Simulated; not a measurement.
## A run on TiCo$_{2}$ that went wrong

The input below was meant for crystalline TiCo$_{2}$, with PBEsol, plane waves and PAW.

```yaml
crystal:
  lattice:
    - [0.0, 3.352, 3.352]
    - [3.352, 0.0, 3.352]
    - [3.352, 3.352, 0.0]
  atoms:
    - { symbol: Ti, position: [0.5, 0.5, 0.5], spin: -0.31 }
    - { symbol: Ti, position: [0.75, 0.75, 0.75], spin: -0.31 }
    - { symbol: Co, position: [0.125, 0.125, 0.125], spin: 0.82 }
    - { symbol: Co, position: [0.625, 0.125, 0.125], spin: 0.82 }
    - { symbol: Co, position: [0.125, 0.125, 0.625], spin: 0.82 }
    - { symbol: Co, position: [0.125, 0.625, 0.125], spin: 0.82 }
basis:
  ecutwfc: 420
kpoints:
  mp_grid: { grid: [1, 1, 1] }
hamiltonian:
  xc: pbesol
scf:
  occupations: { method: gaussian, width: 0.1 }
output:
  forces: true
  stress: true
  eigenvalues: true
  populations: true
magnetization:
  spin_polarized: true
```

Command:

```bash
dft run input.yaml --threads 1 --pin off --max-ram 2560MiB --backend cpu --events-out ev --progress --plain --runs-dir out
```

From the log (HF is the Harris–Foulkes energy, dr2 the density residual in eV):

```text
PAW frozen core: Ti, regenerated for the run's functional, and the local potential with it (the file was generated under x = pbe(κ = 0.804, μ = 0.2195), c = pbe(β = 0.0667))
PAW frozen core: Co, regenerated for the run's functional, and the local potential with it (the file was generated under x = pbe(κ = 0.804, μ = 0.2195), c = pbe(β = 0.0667))
Initial density: superposition of atomic densities
Starting moments: Σ|m| = 3.9 μB on 6 of 6 sites
SCF iter   1: HF=-25315.897140 eV  Δρ=1.14e-1 (↑8.88e-2 ↓1.14e-1) dr2=1.63e1  dr2_m=7.15e-1  M=3.994 μB ∫|m|=4.328 μB
spin=Collinear: Resta preconditioning applied to the charge; magnetization (m = ρ↑ − ρ↓) channel mixes plain (no charge-response kernel on spin).
SCF iter   2: HF=-25309.656756 eV  Δρ=3.99e-2 (↑3.99e-2 ↓3.82e-2) dr2=1.25e0  dr2_m=4.45e-1  M=3.392 μB ∫|m|=3.417 μB
SCF iter   3: HF=-25310.324094 eV  Δρ=4.29e-2 (↑3.17e-2 ↓4.29e-2) dr2=6.08e-1  dr2_m=6.22e-1  M=3.188 μB ∫|m|=3.193 μB
SCF iter   4: HF=-25312.155034 eV  Δρ=6.58e-2 (↑1.82e-2 ↓6.58e-2) dr2=1.41e0  dr2_m=1.05e0  M=2.948 μB ∫|m|=2.949 μB
   ...
SCF 1 converged in 18 iterations: F = -25314.155797 eV  dr2 = 6.05e-10
Initial density: read from a saved state, or passed on in memory by an earlier SCF of this step, an earlier step, the calling program or the single point that the run made first
Starting moments: Σ|m| = 3.9 μB on 6 of 6 sites; this step starts from the density that it was given
spin=Collinear: Resta preconditioning applied to the charge; magnetization (m = ρ↑ − ρ↓) channel mixes plain (no charge-response kernel on spin).
SCF iter   2: HF=-25346.278580 eV  Δρ=5.72e-1 (↑1.52e-1 ↓5.72e-1) dr2=3.40e2  dr2_m=3.47e1  M=1.981 μB ∫|m|=1.999 μB
SCF iter   3: HF=-25317.207414 eV  Δρ=2.82e-1 (↑3.92e-2 ↓2.82e-1) dr2=7.04e1  dr2_m=1.09e1  M=7.991 μB ∫|m|=8.001 μB
SCF iter   4: HF=-25314.510673 eV  Δρ=1.57e-1 (↑1.34e-2 ↓1.57e-1) dr2=2.11e1  dr2_m=3.62e0  M=8.217 μB ∫|m|=8.232 μB
an SCF towards Hund's moment on open shells that bore less, with the run's symmetry operations kept, reached no lower state that the run goes on to. This is no proof of a minimum
SCF converged after 18 iterations
Magnetization: 3.5326 μB (47.7663 up, 44.2337 down)
Absolute magnetization: 4.0942 μB (∫|ρ↑−ρ↓|, with the PAW one-centre terms)
Per-site moments (μB) at R_I (Å): [(0.6065, 1.1464), (0.6065, 1.1464), (0.0836, 0.9777), (0.0836, 0.9777), (0.0836, 0.9777), (0.0836, 0.9777)]
Free energy (F): -25314.155797 eV
E sigma→0 (E₀):  -25314.129512 eV
Entropy (-TS):   -0.052571 eV (-8.762 meV/atom)
Fermi energy:    16.935304 eV
--- Forces (eV/Å), atoms counted from 1 ---
  atom   1  Ti     0.00000000    -0.00000000     0.00000000
  atom   2  Ti     0.00000000     0.00000000    -0.00000000
  atom   3  Co     0.00000000     0.00000000    -0.00000000
  atom   4  Co     0.00000000    -0.00000000     0.00000000
  atom   5  Co     0.00000000     0.00000000     0.00000000
  atom   6  Co     0.00000000     0.00000000     0.00000000
--- Stress (GPa, compression-positive) ---
       -8.024780      -0.000000       0.000000
       -0.000000      -8.024780      -0.000000
        0.000000      -0.000000      -8.024780
  P = ⅓ Tr σ = -8.0248 GPa (-80.248 kbar)
```

Question: The run finished without an error. What is wrong all the same?

Answer: The fault is one k-point for a metal. One point can't sample a Fermi surface. The cure is a converged mesh.

Fix (which also takes the starting moments of the reference run):

```diff
 crystal:
   atoms:
-    - { symbol: Ti, position: [0.5, 0.5, 0.5], spin: -0.31 }
-    - { symbol: Ti, position: [0.75, 0.75, 0.75], spin: -0.31 }
-    - { symbol: Co, position: [0.125, 0.125, 0.125], spin: 0.82 }
-    - { symbol: Co, position: [0.625, 0.125, 0.125], spin: 0.82 }
-    - { symbol: Co, position: [0.125, 0.125, 0.625], spin: 0.82 }
-    - { symbol: Co, position: [0.125, 0.625, 0.125], spin: 0.82 }
+    - { symbol: Ti, position: [0.5, 0.5, 0.5], spin: -0.33 }
+    - { symbol: Ti, position: [0.75, 0.75, 0.75], spin: -0.33 }
+    - { symbol: Co, position: [0.125, 0.125, 0.125], spin: 0.85 }
+    - { symbol: Co, position: [0.625, 0.125, 0.125], spin: 0.85 }
+    - { symbol: Co, position: [0.125, 0.125, 0.625], spin: 0.85 }
+    - { symbol: Co, position: [0.125, 0.625, 0.125], spin: 0.85 }
 kpoints:
-  mp_grid: { grid: [1, 1, 1] }
+  mp_grid: { grid: [10, 10, 10] }
```

Result of the mended run: no gap, site moments (μB) Ti -0.28 (×2), Co +0.74 (×4). The faulty run's energy lay 1.25 eV per atom higher. The faulty run also carried warnings: seeded moment not kept; stability check not made.

Time of the mended run: 23 s on 1 thread of Intel(R) Xeon(R) 6975P-C (Granite Rapids), with other jobs on the host, peak memory 0.67 GiB.